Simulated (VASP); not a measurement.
Runs of VASP 6.6.1 on Li2FeS2. Symmetry: P-3m1, No. 164, trigonal system. Conventional cell: a = 3.806 Å, b = 3.806 Å, c = 6.085 Å, α = 90.00°, β = 90.00°, γ = 120.00°. Fe (site symmetry -3m) has 6 S at 2.59 Å as nearest neighbours. Around S (site symmetry 3m) lie 4 Li at 2.35 to 2.54 Å and 3 Fe at 2.59 Å. Li (site symmetry 3m) is surrounded by 4 S at 2.35 to 2.54 Å. The cell comes from a database or a generator and needn't be the stable form of this composition.

```csv
level,potentials or basis,spin,U,k mesh,gap on the mesh (eV),moment (μB),largest force (eV/Å)
LDA+U,"VASP PAW LDA potentials, release 64 (Fe, S, Li_sv)",off,Fe d U = 3 eV,6 × 6 × 4,(a),-,1.26
LDA+U,"VASP PAW LDA potentials, release 64 (Fe, S, Li_sv)","collinear, ferromagnetic start",Fe d U = 3 eV,6 × 6 × 4,none,4.00,0.14
PBE,"VASP PAW PBE potentials, release 64 (Fe, S, Li_sv)","collinear, ferromagnetic start",-,8 × 8 × 5,none,4.00,0.03
LDA+U,"VASP PAW LDA potentials, release 64 (Fe, S, Li_sv)","collinear, random start",Fe d U = 3 eV,6 × 6 × 4,none,4.00,0.14
```

Alike in all rows: task single point; cell as given; cutoff (eV) 520; smearing fermi-dirac 0.05 eV.

Q: Estimate the missing entries.

A: (a) 1.67.

Caveats: a cell with one magnetic atom can't hold antiferromagnetic order, which such compounds often take (some runs); forces of over 1 eV/Å show positions far from the minimum, so gaps and moduli don't describe the material at rest (some runs).

A k mesh can miss the band edges.

A gap of «none» marks a metal or a gap under the smearing width.

Wall-clock times with 5 atoms in the input: LDA+U single point (3 runs), 43 s to 1.8 min each on one MPI rank of Intel Xeon Platinum 8259CL (Skylake/Cascade Lake); PBE single point, 2.9 min on one MPI rank of Intel Xeon Platinum 8488C (Sapphire Rapids). Launch command: `mpirun -np 1 vasp_std > vasp.out`. The times give a sense of scale, and aren't a controlled comparison. The hosts were shared, so the times are rough.
